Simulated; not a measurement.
CdTe (P6_3mc) from a database of computed structures was put through the program (plane waves). The geometry is the r2SCAN minimum.

The cell given to it:
```
Cd Te
1.0
     4.63409    0.00000    0.00000
    -2.31704    4.01324    0.00000
     0.00000    0.00000    7.59630
Cd Te
2 2
Cartesian
  0.0000 2.6755 0.0020
  2.3170 1.3377 3.8002
  0.0000 2.6755 2.8466
  2.3170 1.3377 6.6447
```

Abridged output:
```
scf.n_extra_bands = 5 over 36 filled bands (N_el = 72.0): the run solves 41 bands
Functional definition: SPW92
  exchange = slater_x
  correlation = pw_c
Crystal: 4 atoms, lattice volume = 141.274 Å³
Basis set: ecut = 420 eV, 2779 PW (Γ)
Symmetry: 12 space group operations
Space group: P63mc (ITA 186)
k-points: 21 of 144 (time reversal used)
preconditioner: auto → Resta (q_TF=auto, 2.438 Å⁻¹)  ε∞=4.4  [insulator: Δε(μ)=0.394 eV  ℏωp=18.7 eV]
SCF 1 converged in 7 iterations: F = -29891.512728 eV  dr2 = 1.68e-8
NSCF: frozen V_eff on 6 k-points
Free energy (F): -29891.512728 eV
Fermi energy:    6.644736 eV
--- Per-component energies (eV) ---
  E_band       = -1629.929136
  E_kinetic    = 1372.241062
  E_local      = -11046.381544
  E_nonlocal   = -527.697747
  E_hartree    = 5536.055926
  E_xc         = -597.202370
  E_vxc        = -650.579114
  E_paw        = -16915.774810
  E_vpaw       = -1849.624965
  E_ewald      = -7715.643337
  E_core_change = 2.890460
--- Forces (eV/Å), atoms counted from 1 ---
  atom   1  Cd      0.00000      0.00000    -0.00660
  atom   2  Cd      0.00000      0.00000    -0.00660
  atom   3  Te      0.00000      0.00000      0.00659
  atom   4  Te      0.00000      0.00000      0.00659
--- Stress (GPa, compression-positive) ---
       -2.726843       0.000000       0.000000
        0.000000      -2.726843       0.000000
        0.000000       0.000000      -2.735741
  P = ⅓ Tr σ = -2.7298 GPa (-27.298 kbar)
--- Band table (eV; the first three rows and the last of 21) ---
  k-point 0: bands = […, 2.3357, 5.8921, 5.8921, 6.5750, 6.6447, 6.6447, 7.0815, 8.0841, 11.1225, 11.1225, …]
  k-point 1: bands = […, 2.7964, 5.3140, 5.9904, 5.9904, 6.5202, 6.5202, 8.1195, 8.2035, 11.0919, 11.2381, …]
  k-point 2: bands = […, 3.9098, 3.9098, 6.2425, 6.2425, 6.2425, 6.2425, 8.4437, 8.4437, 11.5729, 11.5729, …]
  k-point 20: bands = […, 2.4650, 2.4650, 4.2815, 4.2815, 5.5388, 5.5388, 9.3801, 9.3801, 11.5624, 11.5624, …]
```

Levels at the listed points, from bands.tsv (eV from the Fermi energy, bands near the gap, counted from 0):
```tsv
# k_distance	band_31	band_32	band_33	band_34	band_35	band_36	band_37	band_38	band_39
# fermi_ev = 6.644736
# [0, 0, 0] at k_distance = 0.000000
# [0.5, 0, 0] at k_distance = 0.782808
# [0.3333333333, 0.3333333333, 0] at k_distance = 1.234762
# [0, 0, 0.5] at k_distance = 2.228789
# [0.5, 0, 0.5] at k_distance = 3.011597
# [0.3333333333, 0.3333333333, 0.5] at k_distance = 3.463551
# levels_relative_to = fermi_ev
0.000	-0.753	-0.753	-0.070	0.000	0.000	0.437	1.439	4.478	4.478
0.783	-3.712	-2.589	-1.767	-1.359	-0.742	2.335	2.473	3.998	5.128
1.235	-3.909	-2.889	-1.861	-1.861	-1.678	3.294	3.930	3.930	6.233
2.229	-2.735	-0.402	-0.402	-0.402	-0.402	1.799	1.799	4.928	4.928
3.012	-4.238	-1.365	-1.365	-1.307	-1.307	2.098	2.098	3.743	3.743
3.464	-4.180	-2.363	-2.363	-1.106	-1.106	2.735	2.735	4.918	4.918
```
In order the rows are Γ, M, K, A, L, H.

Q: Write the input file that gave this output.

A:
```yaml
crystal:
  # lattice and atoms as above
kpoints:
  mp_grid: { grid: [6, 6, 4] }
  band_path:
    path:
      - [0.0, 0.0, 0.0]
      - [0.5, 0.0, 0.0]
      - [0.3333333333, 0.3333333333, 0.0]
      - [0.0, 0.0, 0.5]
      - [0.5, 0.0, 0.5]
      - [0.3333333333, 0.3333333333, 0.5]
    npoints: 1
hamiltonian:
  xc: lda
scf:
  occupations: { method: fixed }
  n_extra_bands: 5
output:
  forces: true
  stress: true
  eigenvalues: true
```
A single point prints forces and stress when the output block asks for them. Keys that only write grids to files are left aside. This is the file that was run; thresholds and some counts can't be read off the log exactly.

Run as `dft run input.yaml --threads 2 --pin off --max-ram 2211MiB --backend cpu --events-out ev --progress --plain --runs-dir out`. It took 14 s on 2 threads of Arm Neoverse N1, with other jobs on the host; peak host memory 0.41 GiB.

(Simulation; spin polarisation is off.)

Spin-orbit coupling is left out, which matters wherever the heavy atoms make up the band edges.
